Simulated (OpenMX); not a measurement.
Crystal: InTe.

```
Te In
1.0
     3.88236    0.00000    0.00000
     0.00000    3.88236    0.00000
     0.00000    0.00000    3.88236
Te In
1 1
Direct
  0.50000 0.50000 0.50000
  0.00000 0.00000 0.00000
```

The cell comes from a database or a generator and needn't be the stable form of this composition.

* Program: OpenMX 3.8.5
* Task: single point
* Functional: PBE
* Potentials or basis: OpenMX 2013 PBE set, Te7.0-s3p2d2f1, In7.0-s3p2d2, grid cutoff 500 Ry
* k mesh: 7 × 7 × 7
* Occupations: fermi-dirac, width 0.05 eV
* Spin: no spin polarisation

On this cell: pressure 0.8 GPa; largest force zero by symmetry; band gap on the k mesh none (metal or under the smearing width).

The same run follows on a disturbed copy (atoms moved at random, drawn with an rms of 0.05 Å):

```
Te In
1.0
     3.88236    0.00000    0.00000
     0.00000    3.88236    0.00000
     0.00000    0.00000    3.88236
Te In
1 1
Cartesian
  1.9512 1.9577 1.9337
  0.0053 0.0385 0.0294
```

Task: What does the disturbed cell give?

Result: The energy (extrapolated to zero smearing) moves by +0.3 meV/atom; pressure 0.9 GPa; largest force 0.027 eV/Å; band gap on the k mesh none (metal or under the smearing width).

Forces on the atoms (eV/Å):
```
Te  -0.003  0.010  0.017
In   0.000 -0.008 -0.026
```

Caveats: the basis of atomic orbitals isn't converged, which shifts pressures, moduli and gaps.

Of two timed runs behind this (PBE single point; inputs of 2 atoms), the shorter took 79 s of wall time and the longer 2.6 min, on one thread of Arm Neoverse N1 or Arm Neoverse V2. Launch command: `openmx InTe.dat -nt 1 > InTe.std`. The hosts were shared with other jobs, which can slow a run.
